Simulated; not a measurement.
# TiS2 (P-3m1): further runs

One crystal, TiS2, is run at these levels: PBE; tasks: single point.

Everything below comes from runs of the program. Logs are shortened: lines on timing, memory, paths and dates and some standing lists are left out, and cuts for length are marked.

## Step 1: Starting point

It takes space group P-3m1 (No. 164, trigonal). Conventional cell: a = 3.412 Å, b = 3.412 Å, c = 5.695 Å, α = 90.00°, β = 90.00°, γ = 120.00°. Around Ti (site symmetry -3m) lie 6 S at 2.43 Å. Around S (site symmetry 3m) lie 3 Ti at 2.43 Å.

## Step 2: Single point, PBE

Contents of input.yaml:

```yaml
crystal:
  lattice:
    - [3.412, 0.0, 0.0]
    - [-1.706, 2.9548786777, 0.0]
    - [0.0, 0.0, 5.695]
  atoms:
    - { symbol: Ti, position: [0.0, 0.0, 0.0] }
    - { symbol: S, position: [0.6666666667, 0.3333333333, 0.75] }
    - { symbol: S, position: [0.3333333333, 0.6666666667, 0.25] }
hamiltonian:
  xc: pbe
  pseudopotentials: { kind: paw }
kpoints:
  mp_grid: { grid: [9, 9, 5] }
scf:
  occupations: { method: gaussian, width: 0.018 }
output:
  forces: true
  stress: true
  eigenvalues: true
  write_density: true
  write_potential: true
  elf: true
  volumetric_format: npy
```

Potentials or basis: built-in PAW.

Run with:

```console
$ dft run input.yaml --threads 2 --pin off --max-ram 5632MiB --backend cpu --events-out ev --progress --plain --runs-dir out
```

The program printed:

```text
Warning: RAYON_NUM_THREADS=2 ignored (pool sized by the plan → 2); use --threads N
Engine: dft, x86_64-unknown-linux-gnu
Pseudopotentials: kind: paw
Pseudopotential: Ti, paw, valence charge 12, recommended cutoff 420 eV (normal), Ti.paw
Pseudopotential: S, paw, valence charge 6, recommended cutoff 420 eV (normal), S.paw
Functional definition: PBE
  parameter kappa = 0.804
  parameter beta = 0.06672455060314922
  exchange = pbe_x(kappa = kappa, mu = beta*pi^2/3)
  correlation = pbe_c(beta = beta)
Crystal: 3 atoms, lattice volume = 57.417 Å³
Basis set: ecut = 420 eV, 1123 PW (Γ), exchange–correlation on 48×48×80 points (8 copies of the dense FFT grid, shifted against one another)
Bands: 16, of which v1, the nominal top of the filled ones, is band 12 counted from 1 (11 counted from 0)
Symmetry: 12 space group operations
Space group: P-3m1 (ITA 164), of the structure as read, at distance tolerance 3.9e-5 Å
k-points: 50 of 405
Non-local potential: Ti, projectors of the file, l = 0: 3, l = 1: 2, l = 2: 3, l = 3: 1
Non-local potential: S, projectors of the file, l = 0: 2, l = 1: 2, l = 2: 2
PAW form: soft (Blöchl's): semilocal exchange-correlation on the pseudo side does not see the compensation charge
PAW one-centre angular grid: Ti, 590 points (default); XC on 64 Gauss nodes
PAW one-centre angular grid: S, 110 points (default); XC on 64 Gauss nodes
Initial density: superposition of atomic densities (neutral atoms: chi_scale 0, normalization atom), corrected by the library's trained network
Initial wavefunctions: pseudopotential atomic-orbital guess
Functional: x = pbe(κ = 0.804, μ = 0.2195149727645171), c = pbe(β = 0.06672455060314922)
SCF iter   1: F=—  HF=-4307.663828 eV  |F-HF|=—  |Δ(HF+E_count)|=         —  Δρ=3.98e-3  dr2=1.62e-2  ethr=1.77e-3  ⟨swp⟩=5.7  Hψ=4292  notcnv=0
preconditioner: auto → Kerker (q_TF=auto, 2.359 Å⁻¹)  [metal: Δε(μ)=0.017 eV  Ē_g=7.007 eV  σ=0.018 eV  W_gap=0.44  n_scr=10 (ndim 8)  ℏωp=19.6 eV  f_vac=0.009  D(μ)=1.25/eV (n_scr^D=2)]
SCF iter   2: F=—  HF=-4307.662353 eV  |F-HF|=—  |Δ(HF+E_count)|=   1.47e-3  Δρ=1.90e-3  dr2=3.89e-3  ethr=6.73e-5  ⟨swp⟩=2.0  Hψ=1400  notcnv=0
preconditioner: auto → none  [insulator: Δε(μ)=0.063 eV  Ē_g=6.983 eV  σ=0.018 eV  W_gap=0.50  n_scr=10 (ndim 8)  ℏωp=19.6 eV  f_vac=0.009  D(μ)=1.47/eV (n_scr^D=8)  ε∞_Penn≈8.9]
SCF iter   3: F=—  HF=-4307.662222 eV  |F-HF|=—  |Δ(HF+E_count)|=   1.32e-4  Δρ=1.62e-4  dr2=2.31e-5  ethr=1.62e-5  ⟨swp⟩=2.1  Hψ=1163  notcnv=0
SCF iter   4: F=—  HF=-4307.662250 eV  |F-HF|=—  |Δ(HF+E_count)|=   2.78e-5  Δρ=9.30e-5  dr2=1.82e-5  ethr=9.62e-8  ⟨swp⟩=2.1  Hψ=1228  notcnv=0
SCF iter   5: F=—  HF=-4307.662246 eV  |F-HF|=—  |Δ(HF+E_count)|=   3.81e-6  Δρ=2.06e-5  dr2=1.19e-7  ethr=7.58e-8  ⟨swp⟩=2.0  Hψ=1098  notcnv=0
SCF iter   6: F=-4307.662246 eV  HF=-4307.662246 eV  |F-HF|=2.47e-9  |Δ(HF+E_count)|=   3.20e-7  Δρ=2.60e-6  dr2=3.02e-9  ethr=4.17e-10  ⟨swp⟩=9.1  Hψ=5582  notcnv=0
SCF 1 converged in 6 iterations: F = -4307.662246 eV  dr2 = 3.02e-9
SCF converged after 6 iterations
Free energy (F): -4307.662246 eV
Harris-Foulkes:  -4307.662246 eV  (|F-HF|=2.47e-9)
Internal energy: -4307.662086 eV  (E = F + TS)
E sigma→0 (E₀):  -4307.662166 eV
Entropy (-TS):   -0.000160 eV (-0.053 meV/atom)
Fermi energy:    7.794935 eV
--- Per-component energies (eV) ---
  E_band       = -214.812279
  E_kinetic    = 485.005886
  E_local      = -1567.944309  (includes V_loc(G=0)·N_el)
  E_nonlocal   = 62.732676
  E_hartree    = 640.797003
  E_xc         = -292.377051
  E_vxc        = -297.716962  (∫ρ·V_xc dr)
  E_paw        = -2246.774958  (= ΣΔE_a)
  E_vpaw       = -178.482238  (= ΣTr[D̂ρ^β])
  E_aug_tail   = 0.000133  (compensation charges beyond the density's cutoff)
  E_ewald      = -1389.101467
  E_smearing   = -0.000160  (= −TS)
  E_closure    = -0.000000  (closes the sum)
  Σ components = -4307.662246   (vs F -4307.662246, Δ=0.00e0)
--- Forces (eV/Å), atoms counted from 1 ---
  atom   1  Ti    -0.00000000    -0.00000000     0.00000000
  atom   2  S      0.00000000    -0.00000000     0.13097340
  atom   3  S     -0.00000000     0.00000000    -0.13097340
  max |Σ_I F_I| component: 2.62e-31 eV/Å
--- Stress (GPa, compression-positive) ---
       -0.019712       0.000000       0.000000
        0.000000      -0.019712      -0.000000
        0.000000      -0.000000       1.183695
  P = ⅓ Tr σ = 0.3814 GPa (3.814 kbar)
--- Band table (eV; the first three rows and the last of 50) ---
  k-point 0: bands = ["-49.8347", "-26.0633", "-26.0192", "-26.0192", "-5.9536", "-4.2711", "2.4728", "5.0288", "5.0288", "7.7758", "7.8682", "7.8682", "8.2913", "8.2913", "8.7073", "11.2375"]
  k-point 1: bands = ["-49.8347", "-26.0633", "-26.0192", "-26.0192", "-5.8570", "-4.4448", "2.8465", "5.0439", "5.0439", "6.9446", "7.8052", "7.8052", "8.2858", "8.2858", "9.0504", "11.3400"]
  k-point 2: bands = ["-49.8347", "-26.0634", "-26.0192", "-26.0192", "-5.6351", "-4.7834", "3.7257", "5.0691", "5.0691", "5.6797", "7.7083", "7.7083", "8.2754", "8.2754", "9.2706", "11.5069"]
  k-point 49: bands = ["-49.8213", "-26.1076", "-26.1076", "-26.0347", "-4.0712", "-4.0712", "3.4451", "3.4451", "3.9111", "4.8683", "5.5673", "5.5673", "8.9694", "9.2896", "9.2896", "11.3597"]
```

Run time: 0.68 s. Hardware: 2 threads of AMD EPYC 9R45 (Zen 5), shared host; peak memory 0.41 GiB.

Results:

```yaml
Free_energy: -4307.6622 eV
Pressure: 0.4 GPa
Largest_force: 0.131 eV/Å
Band_gap_on_the_k_mesh: none (metal or under the smearing width)
```

Forces on the atoms (eV/Å):
```
Ti   0.000  0.000  0.000
S    0.000  0.000  0.131
S    0.000  0.000 -0.131
```

Stress tensor (GPa, compression positive):
```
-0.02  0.00  0.00
 0.00 -0.02  0.00
 0.00  0.00  1.18
```

## Step 3: Single point, PBE

input.yaml: that of step 2 with these lines changed.

```diff
@@ -15,3 +15,3 @@
 scf:
-  occupations: { method: gaussian, width: 0.018 }
+  occupations: { method: gaussian, width: 0.019 }
 output:
```

Potentials or basis: built-in PAW.

Run with:

```console
$ dft run input.yaml --threads 2 --pin off --max-ram 5632MiB --backend cpu --events-out ev --progress --plain --runs-dir out
```

It took 0.68 s on 2 threads of AMD EPYC 9R45 (Zen 5), shared host; peak memory 0.42 GiB.

It converged, with:

```yaml
Free_energy: -4307.6623 eV
Pressure: 0.4 GPa
Largest_force: 0.131 eV/Å
Band_gap_on_the_k_mesh: none (metal or under the smearing width)
```

Forces on the atoms (eV/Å):
```
Ti   0.000  0.000  0.000
S    0.000  0.000  0.131
S    0.000  0.000 -0.131
```

Stress tensor (GPa, compression positive):
```
-0.02  0.00  0.00
 0.00 -0.02  0.00
 0.00  0.00  1.18
```

Levels at points of the mesh, in eV from the Fermi level:
```
           k point  band 10  band 11  band 12  band 13  band 14  band 15
(0.00, 0.00, 0.00)    -0.02     0.07     0.07     0.50     0.50     0.91
```

## Step 4: Single point, PBE

input.yaml: that of step 3 with these lines changed.

```diff
@@ -15,3 +15,3 @@
 scf:
-  occupations: { method: gaussian, width: 0.019 }
+  occupations: { method: gaussian, width: 0.02 }
 output:
@@ -20,5 +20 @@
   eigenvalues: true
-  write_density: true
-  write_potential: true
-  elf: true
-  volumetric_format: npy
```

Run with:

```console
$ dft run input.yaml --threads 2 --pin off --max-ram 5632MiB --backend cpu --events-out ev --progress --plain --runs-dir out
```

It took 0.53 s on 2 threads of AMD EPYC 9R45 (Zen 5), shared host; peak memory 0.41 GiB.

The run converged. Its results:

```yaml
Free_energy: -4307.6623 eV
Pressure: 0.4 GPa
Largest_force: 0.132 eV/Å
Band_gap_on_the_k_mesh: none (metal or under the smearing width)
```

Forces on the atoms (eV/Å):
```
Ti   0.000  0.000  0.000
S    0.000  0.000  0.132
S    0.000  0.000 -0.132
```

Stress tensor (GPa, compression positive):
```
-0.01  0.00  0.00
 0.00 -0.01  0.00
 0.00  0.00  1.18
```

Levels at points of the mesh, in eV from the Fermi level:
```csv
k point,band 8,band 9,band 10,band 11,band 12,band 13,band 14,band 15,band 16
"(0.00, 0.00, 0.00)",-2.77,-2.77,-0.02,0.07,0.07,0.50,0.50,0.91,3.44
```

## Step 5: Single point, PBE

input.yaml: that of step 4 with these lines changed.

```diff
@@ -15,3 +15,3 @@
 scf:
-  occupations: { method: gaussian, width: 0.02 }
+  occupations: { method: gaussian, width: 0.021 }
 output:
```

Potentials or basis: built-in PAW.

Run with:

```console
$ dft run input.yaml --threads 2 --pin off --max-ram 5632MiB --backend cpu --events-out ev --progress --plain --runs-dir out
```

The program printed:

```text
Warning: RAYON_NUM_THREADS=2 ignored (pool sized by the plan → 2); use --threads N
Engine: dft, x86_64-unknown-linux-gnu
Pseudopotentials: kind: paw
Pseudopotential: Ti, paw, valence charge 12, recommended cutoff 420 eV (normal), Ti.paw
Pseudopotential: S, paw, valence charge 6, recommended cutoff 420 eV (normal), S.paw
Functional definition: PBE
  parameter kappa = 0.804
  parameter beta = 0.06672455060314922
  exchange = pbe_x(kappa = kappa, mu = beta*pi^2/3)
  correlation = pbe_c(beta = beta)
Crystal: 3 atoms, lattice volume = 57.417 Å³
Basis set: ecut = 420 eV, 1123 PW (Γ), exchange–correlation on 48×48×80 points (8 copies of the dense FFT grid, shifted against one another)
Bands: 16, of which v1, the nominal top of the filled ones, is band 12 counted from 1 (11 counted from 0)
Symmetry: 12 space group operations
Space group: P-3m1 (ITA 164), of the structure as read, at distance tolerance 3.9e-5 Å
k-points: 50 of 405
Non-local potential: Ti, projectors of the file, l = 0: 3, l = 1: 2, l = 2: 3, l = 3: 1
Non-local potential: S, projectors of the file, l = 0: 2, l = 1: 2, l = 2: 2
PAW form: soft (Blöchl's): semilocal exchange-correlation on the pseudo side does not see the compensation charge
PAW one-centre angular grid: Ti, 590 points (default); XC on 64 Gauss nodes
PAW one-centre angular grid: S, 110 points (default); XC on 64 Gauss nodes
Initial density: superposition of atomic densities (neutral atoms: chi_scale 0, normalization atom), corrected by the library's trained network
Initial wavefunctions: pseudopotential atomic-orbital guess
Functional: x = pbe(κ = 0.804, μ = 0.2195149727645171), c = pbe(β = 0.06672455060314922)
SCF iter   1: F=—  HF=-4307.663864 eV  |F-HF|=—  |Δ(HF+E_count)|=         —  Δρ=3.95e-3  dr2=1.59e-2  ethr=1.77e-3  ⟨swp⟩=5.5  Hψ=4296  notcnv=0
preconditioner: auto → Kerker (q_TF=auto, 2.359 Å⁻¹)  [metal: Δε(μ)=0.017 eV  Ē_g=7.007 eV  σ=0.021 eV  W_gap=0.39  n_scr=10 (ndim 8)  ℏωp=19.6 eV  f_vac=0.009  D(μ)=1.12/eV (n_scr^D=2)]
[... 11 lines left out ...]
Internal energy: -4307.662065 eV  (E = F + TS)
E sigma→0 (E₀):  -4307.662170 eV
Entropy (-TS):   -0.000210 eV (-0.070 meV/atom)
Fermi energy:    7.795505 eV
--- Per-component energies (eV) ---
  E_band       = -214.815516
  E_kinetic    = 485.007403
  E_local      = -1567.940568  (includes V_loc(G=0)·N_el)
  E_nonlocal   = 62.731384
  E_hartree    = 640.793256
  E_xc         = -292.377982
  E_vxc        = -297.718124  (∫ρ·V_xc dr)
  E_paw        = -2246.774224  (= ΣΔE_a)
  E_vpaw       = -178.480978  (= ΣTr[D̂ρ^β])
  E_aug_tail   = 0.000133  (compensation charges beyond the density's cutoff)
  E_ewald      = -1389.101467
  E_smearing   = -0.000210  (= −TS)
  E_closure    = -0.000000  (closes the sum)
  Σ components = -4307.662274   (vs F -4307.662274, Δ=0.00e0)
--- Forces (eV/Å), atoms counted from 1 ---
  atom   1  Ti    -0.00000000     0.00000000     0.00000000
  atom   2  S     -0.00000000    -0.00000000     0.13178052
  atom   3  S     -0.00000000     0.00000000    -0.13178052
  max |Σ_I F_I| component: 1.85e-17 eV/Å
--- Stress (GPa, compression-positive) ---
       -0.009247      -0.000000       0.000000
        0.000000      -0.009247      -0.000000
        0.000000      -0.000000       1.173587
  P = ⅓ Tr σ = 0.3850 GPa (3.850 kbar)
--- Band table (eV; the first three rows and the last of 50) ---
  k-point 0: bands = ["-49.8353", "-26.0639", "-26.0198", "-26.0198", "-5.9534", "-4.2708", "2.4728", "5.0288", "5.0288", "7.7759", "7.8685", "7.8685", "8.2909", "8.2909", "8.7070", "11.2374"]
  k-point 1: bands = ["-49.8353", "-26.0640", "-26.0198", "-26.0198", "-5.8568", "-4.4446", "2.8465", "5.0439", "5.0439", "6.9446", "7.8055", "7.8055", "8.2854", "8.2854", "9.0500", "11.3399"]
  k-point 2: bands = ["-49.8353", "-26.0641", "-26.0198", "-26.0198", "-5.6350", "-4.7832", "3.7257", "5.0691", "5.0691", "5.6797", "7.7086", "7.7086", "8.2750", "8.2750", "9.2702", "11.5068"]
  k-point 49: bands = ["-49.8220", "-26.1082", "-26.1082", "-26.0354", "-4.0710", "-4.0710", "3.4452", "3.4452", "3.9113", "4.8685", "5.5672", "5.5672", "8.9689", "9.2893", "9.2893", "11.3594"]
```

It took 0.53 s on 2 threads of AMD EPYC 9R45 (Zen 5), shared host; peak memory 0.41 GiB.

What came out:

```yaml
Free_energy: -4307.6623 eV
Pressure: 0.4 GPa
Largest_force: 0.132 eV/Å
Band_gap_on_the_k_mesh: none (metal or under the smearing width)
```

Forces on the atoms (eV/Å):
```
Ti   0.000  0.000  0.000
S    0.000  0.000  0.132
S    0.000  0.000 -0.132
```

## Step 6: Single point, PBE

input.yaml: that of step 5 with these lines changed.

```diff
@@ -15,3 +15,3 @@
 scf:
-  occupations: { method: gaussian, width: 0.021 }
+  occupations: { method: gaussian, width: 0.022 }
 output:
@@ -20 +20,5 @@
   eigenvalues: true
+  write_density: true
+  write_potential: true
+  elf: true
+  volumetric_format: npy
```

Potentials or basis: built-in PAW.

Run with:

```console
$ dft run input.yaml --threads 2 --pin off --max-ram 5632MiB --backend cpu --events-out ev --progress --plain --runs-dir out
```

It took 0.66 s on 2 threads of AMD EPYC 9R45 (Zen 5), shared host; peak memory 0.41 GiB.

Results (log left out):

```
Free energy            : -4307.6623 eV
Pressure               : 0.4 GPa
Largest force          : 0.132 eV/Å
Band gap on the k mesh : none (metal or under the smearing width)
```

Forces on the atoms (eV/Å):
```
Ti   0.000  0.000  0.000
S    0.000  0.000  0.132
S    0.000  0.000 -0.132
```

Stress tensor (GPa, compression positive):
```
-0.01  0.00  0.00
 0.00 -0.01  0.00
 0.00  0.00  1.17
```

Levels at points of the mesh, in eV from the Fermi level:
| k point | band 10 | band 11 | band 12 | band 13 | band 14 | band 15 |
| --- | --- | --- | --- | --- | --- | --- |
| (0.00, 0.00, 0.00) | -0.02 | 0.07 | 0.07 | 0.50 | 0.50 | 0.91 |

## Step 7: Summary

| smearing | gap on the mesh (eV) | pressure (GPa) | largest force (eV/Å) |
| --- | --- | --- | --- |
| gaussian 0.018 eV | none | 0.4 | 0.13 |
| gaussian 0.019 eV | none | 0.4 | 0.13 |
| gaussian 0.02 eV | none | 0.4 | 0.13 |
| gaussian 0.021 eV | none | 0.4 | 0.13 |
| gaussian 0.022 eV | none | 0.4 | 0.13 |

Alike in all rows: task single point; level PBE; potentials or basis built-in PAW; no spin polarisation; cell as given; k mesh 9 × 9 × 5; cutoff (eV) 420.

Every run on the cell as given and a fine mesh finds a metal.

Absolute energies hang on the potentials; compare differences alone.
